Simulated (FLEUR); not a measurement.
Runs of FLEUR MaX-R8.1 (patched build s14) on CsI. The structure is cubic, space group Fm-3m (No. 225). The conventional cell has a = 7.810 Å, b = 7.810 Å, c = 7.810 Å, α = 90.00°, β = 90.00°, γ = 90.00°. Around Cs (site symmetry m-3m) lie 6 I at 3.91 Å. Around I (site symmetry m-3m) lie 6 Cs at 3.91 Å. The cell comes from a database or a generator and needn't be the stable form of this composition.

| task | level | spin | smearing | inpgen profile | gmax | lmax | max iterations | density convergence | kmax | other keys | gap on the mesh (eV) |
| --- | --- | --- | --- | --- | --- | --- | --- | --- | --- | --- | --- |
| single point | LDA exchange alone (X-alpha) | off | gaussian 0.05 eV | fast | 20 1/bohr | Cs 7, I 7 | 50 | 1e-06 me/bohr^3 | 4 1/bohr | minDistance = 1e-06 | (a) |
| density of states | LDA | off | gaussian 0.05 eV | fastHighL | 11.8 1/bohr | Cs 11, I 11 | 60 | 1e-05 me/bohr^3 | 3.8 1/bohr | - | 3.54 |
| band structure | LDA | collinear, ferromagnetic start | gaussian 0.05 eV | fastHighL | 11.8 1/bohr | Cs 11, I 11 | 60 | 1e-05 me/bohr^3 | 3.8 1/bohr | - | 3.54 |
| single point | PBE | off | fermi-dirac 0.05 eV | fastHighL | 11.8 1/bohr | Cs 11, I 11 | 60 | 1e-05 me/bohr^3 | 3.8 1/bohr | - | 3.90 |

Alike in all rows: potentials or basis all-electron, FLAPW; cell as given; k mesh 6 × 6 × 6.

Fill in the values left out.

(a) 3.29.

Caveats: spin-orbit coupling is left out, which moves the levels of the heavy elements.

A k mesh can miss the band edges, and the runs leave out spin-orbit coupling on Cs, I.

Timing: 4 timed runs behind this (inputs of 2 atoms) took 75 s to 2.6 min of wall time each, on one thread of Intel Xeon Platinum 8175M (Skylake/Cascade Lake). Of these: PBE single point, 77 s; Xalpha single point, 2.4 min; LDA band structure, 2.6 min. Launch command of the longest: `inpgen -f crystal.txt -profile fastHighL; fleur; fleur (bands)`. This isn't a like-for-like benchmark. The hosts were shared with other jobs, which can slow a run.
